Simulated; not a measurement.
## Compressing YAu

These are results of an electronic-structure code, DFT PBEsol, scalar-relativistic, plane waves, PAW, not measurements. Run with 420 eV cutoff, 12×12×12 k-mesh, Gaussian smearing of 0.10 eV, no spin polarisation.

Reference structure (relaxed):

```xyz
2
Lattice="3.5497 0.0000 0.0000 0.0000 3.5497 0.0000 0.0000 0.0000 3.5497" Properties=species:S:1:pos:R:3 pbc="T T T"
Y     1.7748    1.7748    1.7748
Au    0.0000    0.0000    0.0000
```

Cell and atoms are relaxed at each pressure within the symmetry of the start, at zero temperature, so transitions that lower the symmetry aren't seen. The k-mesh given is that at zero pressure and may differ at others. a, b and c are the lengths of the cell vectors above.

Spin–orbit coupling is left out, which can shift energies with elements as heavy as these.

```csv
P (GPa),V (Å³/atom),V/V0,a (Å),b (Å),c (Å)
-3,23.12,1.034,3.589,3.589,3.589
0,22.36,1.000,3.550,3.550,3.550
3,21.74,0.972,3.516,3.516,3.516
8,20.84,0.932,3.467,3.467,3.467
15,19.85,0.888,3.411,3.411,3.411
30,18.29,0.818,3.320,3.320,3.320
60,16.29,0.728,3.194,3.194,3.194
```

What bulk modulus and pressure derivative fit these points?

A third-order Birch–Murnaghan fit gives B0 = 99 GPa and B0' = 4.1.

Timing: 7 of the runs behind this (inputs of 2 atoms) took 3.6 to 15 s of wall time each (median 7.8 s), on one thread of Arm Neoverse V2 or Intel Xeon 6975P-C (Granite Rapids). Of these: PBEsol cell relaxation, 12 s. The hosts were shared with other jobs. The program was a development build.
